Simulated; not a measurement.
Method: DFT PBE, scalar-relativistic, plane waves, PAW. Settings: cutoff 420 eV, Γ-centred meshes no coarser than 0.19 Å⁻¹ for metals and 0.3 Å⁻¹ for insulators (2π included), Gaussian smearing.

Temperature and zero-point effects are left out. Larger cells and other orderings weren't all tried, so the list isn't exhaustive. The k mesh leaves about 4 meV/atom of noise in metals. Spin–orbit coupling is left out. No run is spin-polarised.

5 distinct structures were compared, and 2 of them are shown here.

**Question.** Order these relaxed structures of Mo3Ir by energy, lowest first, with the energy over the lowest of them.
A.

```xyz
8
Lattice="4.9897 0.0000 0.0000 0.0000 4.9897 0.0000 0.0000 0.0000 4.9897" Properties=species:S:1:pos:R:3 pbc="T T T"
Mo    2.4949    1.2474    0.0000
Mo    2.4949    3.7423    0.0000
Mo    1.2474    0.0000    2.4949
Mo    3.7423    0.0000    2.4949
Mo    0.0000    2.4949    1.2474
Mo    0.0000    2.4949    3.7423
Ir    2.4949    2.4949    2.4949
Ir    0.0000    0.0000    0.0000
```

B.

```xyz
8
Lattice="5.6486 0.0000 0.0000 -2.8243 4.8919 0.0000 0.0000 0.0000 4.4777" Properties=species:S:1:pos:R:3 pbc="T T T"
Mo    2.8243    3.2737    1.1194
Mo   -1.4230    4.0828    3.3583
Mo    1.4014    0.8091    1.1194
Mo    0.0000    1.6182    3.3583
Mo    4.2473    0.8091    1.1194
Mo    1.4230    4.0828    3.3583
Ir    0.0000    3.2612    1.1194
Ir    2.8243    1.6306    3.3583
```

**Answer.** A (0 meV/atom), B (137 meV/atom).

Timing: 7 of the runs behind this (PBE cell relaxation) took 2.9 s to 5.6 min of wall time each (median 95 s), on 1 to 4 threads of Arm Neoverse V1 or Intel Xeon Platinum 8488C (Sapphire Rapids), where recorded. Launch command of the longest: `dft run input.yaml --threads 1 --pin off --max-ram 2560MiB --backend cpu --events-out ev --progress --plain --runs-dir out`. Some hosts were shared, so the times are rough. The program was a development build.
